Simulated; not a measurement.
## HfPt: pressure against volume per atom

Results calculated with an electronic-structure code, not measured. Periodic Kohn-Sham DFT of a crystal at fixed atoms; pressure and stress are positive in compression; the energy is the free energy less that of spherical unpolarised free atoms; site moments are those in the method's own spheres, positive along +z.

Cell of the first row (space group Pm-3m, No. 221):
```
HfPt
1.0
      3.1641     0.0000     0.0000
      0.0000     3.1641     0.0000
      0.0000     0.0000     3.1641
Hf Pt
1 1
Direct
  0.00000 0.00000 0.00000
  0.50000 0.50000 0.50000
```

Settings of every row: method frozen-core PAW; functional PBEsol; relativity scalar; k mesh 11x11x11; filling fermi-dirac; smearing width 0.03 eV; wave cutoff 420 eV; paw set soft_2.

Atom start moment: 0 on all atoms.

Limits: PAW files made with PBE; no spin-orbit coupling on heavy atoms; the cell comes from a prototype or a list of computed structures and needn't be the stable phase.

```csv
row,volume per atom (Å³),pressure (GPa)
1,15.838,30.232
2,16.175,23.85
3,16.512,18.166
4,16.681,15.552
5,16.849,13.071
6,17.018,10.709
7,17.186,8.457
8,17.523,?
9,17.721,1.94
10,17.86,0.389
11,18.459,-5.664
```

Question: what pressure should row 8 give?

Worked fit of pressure. Take u = (V_r/V)^(2/3) − 1 with V_r = 16.934 Å³ an atom, which is twice the finite (Eulerian) strain; such expansions in the strain, on which the Birch-Murnaghan equation of state is built, carry the rest volume and the bulk modulus. The shown rows have u = 0.04562, 0.03104, 0.01697, 0.01009, 0.00336, -0.00329, -0.0098, -0.02983, -0.03487, -0.05586. Least squares give pressure = 11.8557 + 356.872 × u + 898.21 × u² + 2271.6 × u³ GPa; a parabola predicts inner rows, each left out in turn, worse (root mean square 0.066 against 0.019 GPa). The rows lie off it by 0.011, -0.016, -0.016, 0.002, 0.006, 0.018, 0.015, -0.009, -0.018, 0.008 (root mean square 0.013 GPa). The pressure vanishes at u = -0.0362, or V = 17.9 Å³ an atom, and there the bulk modulus at fixed shape and fractions is B = −V dP/dV = (2/3)(1 + u) dP/du = 193 GPa. The withheld row has u = -0.02254, so the fit gives 11.8557 + 356.872 × (-0.02254) + 898.21 × (-0.02254)² + 2271.6 × (-0.02254)³ = 4.242 GPa.

The calculation gave 4.245 GPa. The fit lies 0.003 GPa (0.0084 % of the column's range) below it; its largest miss of a shown row is 0.018 GPa.

Cost: 11 timed runs behind this (inputs of 2 atoms) took 3.3 to 13 s of wall time each (median 3.7 s), on one thread of Intel Xeon 6975P-C (Granite Rapids), where recorded. Launch command of the longest: `dft run input.yaml --threads 1 --pin off --max-ram 3072MiB --backend cpu --events-out ev --progress --plain --runs-dir out`. Some hosts were shared with other jobs. The program was a development build.
